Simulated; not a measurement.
Input and command of a calculation (plane waves; scalar-relativistic PAW potentials unless the input names others):

```yaml
crystal:
  lattice:
    - [4.0620917629, 0.0, 0.0]
    - [-2.0310458815, 3.5178746591, 0.0]
    - [0.0, 0.0, 7.8234662748]
  atoms:
    - { symbol: Ti, position: [0.0, 0.0, 0.0], spin: 1.75 }
    - { symbol: I, position: [0.3333333333, 0.6666666667, 0.2167980711] }
    - { symbol: I, position: [0.6666666667, 0.3333333333, 0.7832019289] }
basis:
  ecutwfc: 420
kpoints:
  mp_grid: { grid: [12, 12, 6] }
hamiltonian:
  xc: pbe
scf:
  occupations: { method: gaussian, width: 0.1 }
  convergence: { dr2_threshold: 1.0e-14 }
  max_iter: 75
output:
  forces: true
  eigenvalues: true
  stress: true
magnetization:
  spin_polarized: true
relax:
  adjacent_minimum: "off"
  f_tol: 0.01
  max_steps: 80
  cell: { stress_tol: 0.05 }
```

```bash
dft run input.yaml --threads 1 --pin off --max-ram 2560MiB --backend cpu --events-out ev --progress --plain --runs-dir out
```

Abridged log:
```
The last accepted step is kept in <dir> (removed where the run ends without a failure and the disk answers)
Pseudopotentials: kind: paw
Pseudopotential: Ti, paw, valence charge 12, recommended cutoff 420 eV (normal)
Pseudopotential: I, paw, valence charge 17, recommended cutoff 420 eV (normal)
Functional definition: PBE
Crystal: 3 atoms, lattice volume = 111.797 Å³
Basis set: ecut = 420 eV, 2187 PW (Γ), exchange–correlation on 60×60×108 points (8 copies of the dense FFT grid, shifted against one another)
Bands: 29, of which v1, the nominal top of the filled ones, is band 23 counted from 1 (22 counted from 0)
Symmetry: 12 space group operations
Space group: P-3m1 (ITA 164), of the structure as read, at distance tolerance 4.8e-5 Å
Magnetic group: BNS 164.85 (UNI 1315), of the structure as read, at distance tolerance 4.8e-5 Å
k-points: 100 of 864
Initial density: superposition of atomic densities (chi_scale 0.1, normalization cell, long waves kept (reshape's long-wave potential 0.14 eV rms))
Starting moments: Σ|m| = 1.75 μB on 1 of 3 sites
Initial wavefunctions: pseudopotential atomic-orbital guess
Functional: x = pbe(κ = 0.804, μ = 0.21951497), c = pbe(β = 0.06672455)
SCF iter   1: F=—  HF=-17528.177654 eV  |F-HF|=—  |Δ(HF+E_count)|=         —  Δρ=3.76e-2 (↑3.76e-2 ↓2.26e-2) dr2=1.09e1  dr2_m=1.45e-1  M=1.991 μB ∫|m|=2.099 μB  β_m=0.30  ethr=3.10e-3  ⟨swp⟩=6.4  Hψ=28059  notcnv=0
Mixer restart at iter 1: flushing history
SCF iter   2: F=—  HF=-17528.212704 eV  |F-HF|=—  |Δ(HF+E_count)|=   3.50e-2  Δρ=2.23e-2 (↑2.23e-2 ↓1.51e-2) dr2=5.59e0  dr2_m=5.46e-2  M=2.000 μB ∫|m|=2.108 μB  β_m=0.53  ethr=3.10e-3  ⟨swp⟩=3.8  Hψ=13101  notcnv=0  defer=200
SCF iter   3: F=—  HF=-17527.557089 eV  |F-HF|=—  |Δ(HF+E_count)|=   6.56e-1  Δρ=1.34e-2 (↑1.34e-2 ↓7.63e-3) dr2=1.50e0  dr2_m=2.52e-2  M=2.000 μB ∫|m|=2.083 μB  β_m=0.44  ethr=3.10e-3  ⟨swp⟩=4.8  Hψ=14451  notcnv=0  defer=199
SCF iter   4: F=—  HF=-17527.450090 eV  |F-HF|=—  |Δ(HF+E_count)|=   1.07e-1  Δρ=5.79e-3 (↑5.79e-3 ↓2.14e-3) dr2=1.05e-1  dr2_m=7.14e-3  M=2.000 μB ∫|m|=2.092 μB  β_m=0.56  ethr=3.10e-3  ⟨swp⟩=3.1  Hψ=9206  notcnv=0  defer=178
SCF iter   5: F=—  HF=-17527.481763 eV  |F-HF|=—  |Δ(HF+E_count)|=         —  Δρ=1.82e-3 (↑1.82e-3 ↓6.83e-4) dr2=3.63e-3  dr2_m=9.89e-4  M=2.000 μB ∫|m|=2.095 μB  β_m=0.56  ethr=2.28e-4  ⟨swp⟩=2.6  Hψ=8601  notcnv=0  defer=178
Mixer restart at iter 5: flushing history
SCF iter   6: F=—  HF=-17527.485542 eV  |F-HF|=—  |Δ(HF+E_count)|=   3.78e-3  Δρ=1.04e-3 (↑1.04e-3 ↓5.70e-4) dr2=3.98e-3  dr2_m=2.62e-4  M=2.000 μB ∫|m|=2.101 μB  β_m=0.50  ethr=7.89e-6  ⟨swp⟩=2.2  Hψ=11800  notcnv=0  defer=178
SCF iter   7: F=—  HF=-17527.485118 eV  |F-HF|=—  |Δ(HF+E_count)|=   4.24e-4  Δρ=7.53e-4 (↑7.53e-4 ↓2.65e-4) dr2=1.21e-3  dr2_m=1.63e-4  M=2.000 μB ∫|m|=2.099 μB  β_m=0.49  ethr=7.89e-6  ⟨swp⟩=2.2  Hψ=9028  notcnv=0  defer=178
SCF iter   8: F=—  HF=-17527.485469 eV  |F-HF|=—  |Δ(HF+E_count)|=   3.51e-4  Δρ=3.91e-4 (↑3.91e-4 ↓1.35e-4) dr2=2.74e-4  dr2_m=4.32e-5  M=2.000 μB ∫|m|=2.100 μB  β_m=0.62  ethr=2.64e-6  ⟨swp⟩=1.5  Hψ=6237  notcnv=0  defer=178
   ...
SCF iter   6: F=—  HF=-17527.485589 eV  |F-HF|=—  |Δ(HF+E_count)|=  3.64e-12  Δρ=8.99e-8 (↑8.99e-8 ↓6.23e-8) dr2=7.87e-11  dr2_m=1.15e-12  M=2.000 μB ∫|m|=2.102 μB  β_m=0.75  ethr=2.37e-13 (applied; sched 1.00e-12)  ⟨swp⟩=1.0  Hψ=5800  notcnv=0
SCF iter   7: F=—  HF=-17527.485589 eV  |F-HF|=—  |Δ(HF+E_count)|=  7.28e-12  Δρ=7.14e-8 (↑7.14e-8 ↓4.89e-8) dr2=4.90e-11  dr2_m=6.99e-13  M=2.000 μB ∫|m|=2.102 μB  β_m=0.66  ethr=1.71e-13 (applied; sched 1.00e-12)  ⟨swp⟩=1.0  Hψ=5800  notcnv=0
SCF iter   8: F=—  HF=-17527.485589 eV  |F-HF|=—  |Δ(HF+E_count)|=  3.64e-12  Δρ=5.43e-8 (↑5.43e-8 ↓3.71e-8) dr2=2.85e-11  dr2_m=4.16e-13  M=2.000 μB ∫|m|=2.102 μB  β_m=0.83  ethr=1.07e-13 (applied; sched 1.00e-12)  ⟨swp⟩=1.0  Hψ=5801  notcnv=0
SCF iter   9: F=—  HF=-17527.485589 eV  |F-HF|=—  |Δ(HF+E_count)|=  3.64e-12  Δρ=4.58e-8 (↑4.58e-8 ↓3.11e-8) dr2=1.98e-11  dr2_m=2.96e-13  M=2.000 μB ∫|m|=2.102 μB  β_m=0.91  ethr=6.20e-14 (applied; sched 1.00e-12)  ⟨swp⟩=1.1  Hψ=5820  notcnv=0
SCF iter  10: F=—  HF=-17527.485589 eV  |F-HF|=—  |Δ(HF+E_count)|=    0.00e0  Δρ=3.24e-9 (↑3.24e-9 ↓1.54e-9) dr2=2.74e-14  dr2_m=1.20e-15  M=2.000 μB ∫|m|=2.102 μB  β_m=0.78  ethr=4.31e-14 (applied; sched 1.00e-12)  ⟨swp⟩=2.0  Hψ=7253  notcnv=0
SCF iter  11: F=—  HF=-17527.485589 eV  |F-HF|=—  |Δ(HF+E_count)|=  3.64e-12  Δρ=3.53e-9 (↑3.53e-9 ↓1.35e-9) dr2=2.64e-14  dr2_m=1.77e-15  M=2.000 μB ∫|m|=2.102 μB  β_m=0.78  ethr=5.95e-17 (applied; sched 1.00e-12)  ⟨swp⟩=3.0  Hψ=13106  notcnv=0
SCF iter  12: F=—  HF=-17527.485589 eV  |F-HF|=—  |Δ(HF+E_count)|=    0.00e0  Δρ=7.91e-10 (↑7.91e-10 ↓3.25e-10) dr2=1.84e-15  dr2_m=1.23e-16  M=2.000 μB ∫|m|=2.102 μB  β_m=0.73  ethr=5.74e-17 (applied; sched 1.00e-12)  ⟨swp⟩=2.0  Hψ=9641  notcnv=0
SCF iter  13: F=-17527.485589 eV  HF=-17527.485589 eV  |F-HF|=0.00e0  |Δ(HF+E_count)|=    0.00e0  Δρ=7.00e-10 (↑7.00e-10 ↓4.70e-10) dr2=2.72e-15  dr2_m=5.23e-17  M=2.000 μB ∫|m|=2.102 μB  ethr=1.00e-12  ⟨swp⟩=2.0  Hψ=14645  notcnv=0
SCF 2 converged in 13 iterations: F = -17527.485589 eV  dr2 = 2.72e-15
SCF converged after 13 iterations
Magnetization: 2.0000 μB (24.0000 up, 22.0000 down)
Absolute magnetization: 2.1056 μB (∫|ρ↑−ρ↓|, with the PAW one-centre terms)
Spin contamination: 0.0121 ħ² per cell (⟨S²⟩ above its minimum at these occupations)
Per-site moments (μB) at R_I (Å): [(1.59153104, 1.19390026), (-0.00880853, 1.19390026), (-0.00880853, 1.19390026)]
Free energy (F): -17527.485589 eV
Harris-Foulkes:  -17527.485589 eV  (|F-HF|=0.00e0)
Internal energy: -17527.465665 eV  (E = F + TS)
E sigma→0 (E₀):  -17527.475627 eV
Entropy (-TS):   -0.019924 eV (-6.641 meV/atom)
Fermi energy:    7.258174 eV
--- Forces (eV/Å), atoms counted from 1 ---
  atom   1  Ti     0.00000000     0.00000000     0.00000000
  atom   2  I      0.00000000     0.00000000    -0.00007430
  atom   3  I      0.00000000     0.00000000     0.00007430
--- Stress (GPa, compression-positive) ---
        0.004895       0.000000       0.000000
        0.000000       0.004895       0.000000
        0.000000       0.000000       0.001580
  P = ⅓ Tr σ = 0.0038 GPa (0.038 kbar)
--- Relaxed structure (1 steps of the walk, 1 accepted, 1 SCFs on fresh bases) ---
  F+E_penalty+E_count = -17527.48558915 eV   max|allowed force component| = 7.430e-5 eV/Å   (the final SCF, on the basis selected at the relaxed cell)
  cell:  # Å, volume = 111.7968 Å³
    - [4.06209176, 0.0, 0.0]
    - [-2.03104588, 3.51787465, 0.0]
    - [0.0, 0.0, 7.8234662748]
  atoms:
    - { symbol: Ti, position: [0.0, 0.0, 0.0] }
    - { symbol: I, position: [0.33333333, 0.66666666, 0.2167980711] }
    - { symbol: I, position: [0.66666666, 0.33333333, 0.7832019289] }
```

One setting here is needlessly strict: a threshold far tighter than needed (scf.convergence.dr2_threshold: not typed → 1e-14). It leaves the result as it was and can only cost iterations: the run converged in 32 SCF iterations over all its steps (reference: 20) with an energy at zero smearing within 0.01 meV/atom of the reference's, a relaxed volume of 37.27 Å³/atom, pressure 0.00 GPa, largest force 0.000 eV/Å, no gap on the mesh. A reference run from the same start on usual settings converged, and the end of its own relaxation has a relaxed volume of 37.27 Å³/atom, pressure 0.00 GPa, largest force 0.000 eV/Å, no gap on the mesh.

It took 2.1 min on 1 thread of Arm Neoverse V1, on a shared host, peak memory 0.72 GiB.